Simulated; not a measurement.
Suppose Nb4N3 takes space group P-6m2 (No. 187), with Nb on 1b, 2g and 1e; N on 2i and 1c.

The calculation used an electronic-structure code, DFT PBE, scalar-relativistic, plane waves, PAW. Cutoff 420 eV, Γ-centred mesh, Gaussian smearing, no spin polarisation.

Energies over the elements count from the elements' standard structures at the same level (N₂ as a molecule), with no fitted energy shifts.

Task: Predict the relaxed structure.

Result:

Space group P-6m2 (No. 187). a = 3.177 Å, b = 3.177 Å, c = 10.941 Å, α = 90.00°, β = 90.00°, γ = 120.00°
```
atom  site  symmetry       x       y       z
  Nb    1b      -6m2  0.0000  0.0000  0.5000
  Nb    2g       3m.  0.0000  0.0000  0.7559
  Nb    1e      -6m2  0.6667  0.3333  0.0000
   N    2i       3m.  0.6667  0.3333  0.3718
   N    1c      -6m2  0.3333  0.6667  0.0000
```

Around Nb on a site of symmetry -6m2 lie 6 N at 2.31 Å and 2 Nb at 2.80 Å; around Nb on a site of symmetry 3m lie 3 N at 2.31 Å and 1 Nb at 2.80 Å; around Nb on a second site of symmetry -6m2 lie 3 N at 1.83 Å; around N on a site of symmetry 3m lie 6 Nb at 2.31 Å; 1 more site not described. Another local minimum with the same sites may exist.

Task: Where does its energy lie, and is it a metal?

Result: The energy over the elements is −0.29 eV/atom and the gap on the 12×12×4 mesh of the 7-atom cell is 0 eV (a metal).

The last run used Gaussian smearing of 0.10 eV. The cell is a metal run without spin; a magnetic state may lie lower. A structure relaxed within its symmetry needn't be a true minimum. Another cell of Nb4N3 relaxed alike, in I4/mmm (a Materials Project cell), lies 0.70 eV/atom lower, so this cell isn't the stable form at this level.

Wall times with 7 atoms in the input, where recorded: PBE single point (2 runs), 6.1 to 17 s each; PBE cell relaxation (3 runs), 90 s to 2.9 min each. They ran on one thread of Intel Xeon Platinum 8259CL (Skylake/Cascade Lake). Launch command: `dft run input.yaml --threads 1 --pin off --max-ram 2560MiB --backend cpu --events-out ev --progress --plain --runs-dir out`. This isn't a like-for-like benchmark. The hosts were shared, so the times are rough. The program was a development build.
